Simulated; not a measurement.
Optical constants of Ga2AsP

Computed with DFT PBEsol, scalar-relativistic, plane waves, PAW. Plane waves to 420 eV; Γ-centred k mesh 12×12×12; Gaussian smearing of 0.01 eV. No spin polarisation.

Relaxed structure:
```
Ga P As
1.0
     1.96102    1.13220    6.40922
    -1.96102    1.13220    6.40922
     0.00000   -2.26439    6.40922
Ga P As
2 1 1
Direct
  0.99751 0.99751 0.99751
  0.50258 0.50258 0.50258
  0.62511 0.62511 0.62511
  0.12480 0.12480 0.12480
```

Independent-particle response (no local fields, no excitons) on a 12×12×12 mesh, broadened by 0.1 eV. Light polarised along z. The bands above those solved add 0.09 to ε₁ at zero frequency; that share is added as a constant.

(1) Tabulate n, κ, the reflectivity and the absorption coefficient against photon energy.

(2) Where is the highest local maximum of ε₂ between 0.3 and 10 eV?

(3) How do the static value and the gaps compare?

Answers

(1)
```tsv
E (eV)	n	κ	R	α (10⁵ cm⁻¹)
0.1	3.56	0.00	0.32	0.00
0.6	3.61	0.00	0.32	0.00
1.1	3.80	0.04	0.34	0.05
1.6	3.98	0.16	0.36	0.27
2.1	4.46	0.30	0.40	0.63
2.6	4.31	1.69	0.44	4.45
3.1	3.86	1.55	0.41	4.88
3.6	4.36	1.52	0.44	5.56
4.1	4.94	2.87	0.55	11.93
4.6	2.44	3.71	0.62	17.31
5.1	1.88	3.00	0.57	15.52
5.6	2.20	2.81	0.52	15.98
6.1	1.33	2.93	0.62	18.12
6.6	1.01	2.61	0.63	17.47
7.1	0.82	2.34	0.63	16.81
7.6	0.71	2.09	0.61	16.13
8.1	0.63	1.87	0.59	15.32
8.6	0.69	1.82	0.55	15.88
9.1	0.52	1.70	0.60	15.66
9.6	0.48	1.54	0.58	14.94
```

(2) At 4.2 eV, where ε₂ = 36.7.

(3) ε₁(0) = 12.65; on the self-consistent k mesh the Kohn–Sham gap is 0.96 eV and the least direct gap 0.96 eV.

Cost: 1 run of about 8.4 core-minutes, on Arm Neoverse V1 (shared hosts).